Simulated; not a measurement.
Input, command and steps of a relaxation.

```yaml
crystal:
  lattice:
    - [3.1019746177, 0.0, 0.0]
    - [0.0, 3.1019746177, 0.0]
    - [0.0, 0.0, 3.4524753756]
  atoms:
    - { symbol: Mn, position: [0.0, 0.0, 0.0], spin: 4.34 }
    - { symbol: Au, position: [0.5, 0.5, 0.5] }
basis:
  ecutwfc: 420
kpoints:
  mp_grid: { grid: [14, 14, 12] }
hamiltonian:
  xc: pbe
scf:
  occupations: { method: gaussian, width: 0.1 }
output:
  forces: true
  stress: true
  eigenvalues: true
  populations: true
magnetization:
  spin_polarized: true
relax:
  adjacent_minimum: "off"
  f_tol: 0.01
  max_steps: 60
  cell: { stress_tol: 0.1 }
```

```bash
dft run input.yaml --threads 1 --pin off --max-ram 1331MiB --backend cpu --events-out ev --progress --plain --runs-dir out
```

These are results of an electronic-structure code, DFT PBE, scalar-relativistic, plane waves, PAW, not measurements.

Of 7 frames 6 are shown, positions in Å and forces in eV/Å; the SCF threshold varies from step to step. Steps run on the plane waves of an earlier cell, with a Pulay correction in the pressure. The basis is chosen afresh for the last frame, the zero of the energies, and at times for earlier ones too; energy and pressure step there, also at an unchanged geometry.

```xyz
2
Lattice="3.1020 0.0000 0.0000 0.0000 3.1020 0.0000 0.0000 0.0000 3.4525" Properties=species:S:1:pos:R:3:forces:R:3 pbc="T T T" step=1 free_energy_over_end_meV_per_atom=6.47 pressure_GPa=0.06
Mn    0.0000    0.0000    0.0000    0.0000    0.0000    0.0000
Au    1.5510    1.5510    1.7262    0.0000    0.0000    0.0000
2
Lattice="3.1214 0.0000 0.0000 0.0000 3.1214 0.0000 0.0000 0.0000 3.4149" Properties=species:S:1:pos:R:3:forces:R:3 pbc="T T T" step=2 free_energy_over_end_meV_per_atom=4.99 pressure_GPa=-0.11
Mn    0.0000    0.0000    0.0000    0.0000    0.0000    0.0000
Au    1.5607    1.5607    1.7074    0.0000    0.0000    0.0000
2
Lattice="3.1391 0.0000 0.0000 0.0000 3.1391 0.0000 0.0000 0.0000 3.3721" Properties=species:S:1:pos:R:3:forces:R:3 pbc="T T T" step=3 free_energy_over_end_meV_per_atom=3.41 pressure_GPa=0.07
Mn    0.0000    0.0000    0.0000    0.0000    0.0000    0.0000
Au    1.5695    1.5695    1.6861    0.0000    0.0000    0.0000
2
Lattice="3.2266 0.0000 0.0000 0.0000 3.2266 0.0000 0.0000 0.0000 3.2018" Properties=species:S:1:pos:R:3:forces:R:3 pbc="T T T" step=4 free_energy_over_end_meV_per_atom=0.38 pressure_GPa=-0.28
Mn    0.0000    0.0000    0.0000    0.0000    0.0000    0.0000
Au    1.6133    1.6133    1.6009    0.0000    0.0000    0.0000
2
Lattice="3.1962 0.0000 0.0000 0.0000 3.1962 0.0000 0.0000 0.0000 3.2548" Properties=species:S:1:pos:R:3:forces:R:3 pbc="T T T" step=5 free_energy_over_end_meV_per_atom=0.09 pressure_GPa=0.00
Mn    0.0000    0.0000    0.0000    0.0000    0.0000    0.0000
Au    1.5981    1.5981    1.6274    0.0000    0.0000    0.0000
2
Lattice="3.2064 0.0000 0.0000 0.0000 3.2064 0.0000 0.0000 0.0000 3.2340" Properties=species:S:1:pos:R:3:forces:R:3 pbc="T T T" step=7 free_energy_over_end_meV_per_atom=0.00 pressure_GPa=0.02
Mn    0.0000    0.0000    0.0000    0.0000    0.0000    0.0000
Au    1.6032    1.6032    1.6170    0.0000    0.0000    0.0000
```

Spin-orbit coupling is left out, which matters for the bands of heavy elements. Only parallel moments were tried here.

The PBE cell relaxation behind this (2 atoms in its input) needed 68 s on one thread (processor not recorded). The program was a development build.
